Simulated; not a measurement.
**EuAl₂Ga₂**

The computed numbers are results of PBE with spin–orbit coupling (two-component spinors) in a plane-wave PAW code at 420 eV, 10×10×10 k-mesh, Gaussian smearing of 0.05 eV. The datasets are the program's generated set soft_2.

```yaml
crystal:
  lattice:
    - [-2.14404, 2.14404, 5.51599]
    - [2.14404, -2.14404, 5.51599]
    - [2.14404, 2.14404, -5.51599]
  atoms:
    - { symbol: Al, position: [0.75000, 0.25000, 0.50000] }
    - { symbol: Al, position: [0.25000, 0.75000, 0.50000] }
    - { symbol: Eu, position: [0.00000, 0.00000, 0.00000] }
    - { symbol: Ga, position: [0.61347, 0.61347, 0.00000] }
    - { symbol: Ga, position: [0.38653, 0.38653, 0.00000] }
```

The chain of runs began from a structure of the Materials Project database, expanded in volume; all values here are this work's own. Such entries can be computed or ordered models and not known phases.

Magnetic state: ferromagnetic, site spin moments Eu 6.33 μB, along [001] (Cartesian), which lowers the symmetry.

The run above is the reference. The same cell was run again with other input settings; several of them aren't fit for production, so the rows show the settings' effect and aren't properties of the material.

| keys changed | outcome | ΔE (meV/atom) | P (GPa) | gap on the mesh (eV) | cell moment (μB) | largest force component (eV/Å) | SCF iterations | rough core-seconds | new warnings |
| --- | --- | --- | --- | --- | --- | --- | --- | --- | --- |
| none (reference) | converged | 0.0 | 0.0 | metal | 6.92 | 0.002 | – | – | – |
| basis.ecutwfc: 420 → "400 eV"; kpoints.mp_grid.shift: [0.5, 0.5, 0.5]; scf.initial_density.chi_scale: 0.1 | converged | 0.9 | 0.0 | metal | 6.94 | 0.002 | 19 | 180 | cutoff below recommended |

ΔE is the energy with the smearing extrapolated to zero. It is left out where the change alters the Hamiltonian or the spin treatment. The varied runs start from atomic densities (corrected by the program's trained start where that serves), with the default search for lower states unless a row changes it, while the reference went on from a saved state, so a magnet may end in another state whatever the setting.

What happens with these changes: hamiltonian.hubbard: {"sites": [{"species": "Eu", "l": "f", "u_eff": 8.0}], "double_counting": "fll"}; basis.ecutwfc: 420 → "44.1 Ry"?

outcome converged, P (GPa) 1.7, gap on the mesh (eV) metal, cell moment (μB) 7.04, largest force component (eV/Å) 0.086, SCF iterations 21, rough core-seconds 400, new warnings filled band counts differ across k points.

1 further run (cut off, refused for memory, with changed atoms or starts, or in doubt) is left out.

Of the reference: Without a U the 4f levels of Eu lie too near the Fermi level, so their share of the states there, and what hangs on it, is overstated. Site moments are of spin, integrated over Gaussian weights of 0.5 Å, which gives about a tenth less on f atoms than spheres do. No antiparallel order was tried.

Hardware for the timed runs behind this: 4 threads of AMD EPYC 9R45 (Zen 5). The hosts were shared, and the program was a development build.
